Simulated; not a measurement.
From the elastic tensor of YHg at 5 GPa (stress–strain coefficients) to moduli and sound speeds

The calculation used an electronic-structure code, DFT PBEsol, scalar-relativistic, plane waves, PAW. Settings: 420 eV plane-wave cutoff, Γ-centred 12×12×12 mesh, Fermi-Dirac smearing of 0.15 eV. No spin polarisation.

It takes space group Pm-3m (No. 221, cubic). The conventional cell has a = 3.593 Å, b = 3.593 Å, c = 3.593 Å, α = 90.00°, β = 90.00°, γ = 90.00°. Y (site symmetry m-3m) is surrounded by 8 Hg at 3.11 Å. Around Hg (site symmetry m-3m) lie 8 Y at 3.11 Å.

In a metal, frequencies and elastic constants depend on the k mesh and the smearing, soft modes and shear constants most. Spin–orbit coupling is left out, which can shift energies with elements as heavy as these. Other phases may be more stable at this pressure.

Relaxed-ion constants (GPa, on the Cartesian axes of the calculation):
C11 = 119.8, C12 = 83.3, C13 = 83.3, C22 = 119.8, C23 = 83.3, C33 = 119.8, C44 = 47.9, C55 = 47.9, C66 = 47.9 GPa; the others vanish.

Density 10.360 g/cm³; 2 atoms in 46.40 Å³.

The values that follow are for a polycrystal of randomly turned grains, by Hill's mean where one number stands. In a crystal this anisotropic the Voigt and Reuss bounds lie far apart, so Hill's mean and the sound speeds and Debye temperature from it are rough.

* Bulk modulus, Voigt / Reuss / Hill: 95.5 / 95.5 / 95.5 GPa
* Shear modulus, Voigt / Reuss / Hill: 36.0 / 29.0 / 32.5 GPa
* Young's modulus: 88 GPa
* Poisson ratio: 0.347
* Pugh ratio B/G: 2.94
* Universal anisotropy index: 1.21
* Longitudinal and transverse sound speeds: 3661 and 1772 m/s
* Debye temperature from the mean sound speed: 208 K

Cost: 1 run of about 1.9 core-minutes, on Arm Neoverse V1 (shared hosts).